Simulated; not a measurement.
ScCuO$_{2}$: reading a single point

```xyz
8
Lattice="3.2251 0.0000 0.0000 -1.6125 2.7930 0.0000 0.0000 0.0000 11.4402" Properties=species:S:1:pos:R:3 pbc="T T T"
Cu   -0.0002    1.8621    2.8600
Cu    1.6124    0.9309    8.5801
Sc    0.0000    0.0000    0.0000
Sc    0.0000    0.0000    5.7201
O    -0.0002    1.8621    1.0229
O     1.6124    0.9309    6.7430
O    -0.0002    1.8621    4.6972
O     1.6125    0.9312   10.4173
```

Method: r2SCAN, with U_eff = 5.56 eV on Cu d (all-electron-ortho-atomic projectors), no spin polarisation; PAW, plane waves to 500 eV, 9×9×3 Γ-centred mesh, fermi-dirac occupations (width 0.1 eV), atoms fixed.

- Contacts: Cu–O at 1.84 Å: least valence density 0.83 e/Å³ and ELF 0.21 there. Sc–O at 2.12 Å: least valence density 0.47 e/Å³ and ELF 0.15 there. Both are smooth PAW fields, read partly inside the augmentation spheres.
- Stress: The pressure is -0.7 GPa (compression positive), so with the atoms held at these fractions the cell would first shrink. The principal stresses -1.9, -1.9, 1.6 GPa differ, so its shape would change too.
- Charges: Bader charges in e: Sc +2.10, Cu +0.56, O -1.33. In the mean Sc gives up most and O takes most.
- Forces: The largest is on O5 (and as large on other atoms): 0.36 eV/Å, components (0.00, 0.00, -0.36). It makes 180° with the line to a nearest neighbour, Cu1 at 1.84 Å, pointing away from it.
- Electronic structure: The gap is 3.51 eV, indirect (the least direct gap found is 3.59 eV).

Origin: a database entry at a rescaled volume.

The run behind this (8 atoms in its input) took 60 s (wall time) on one thread (processor not recorded). The program was a development build.
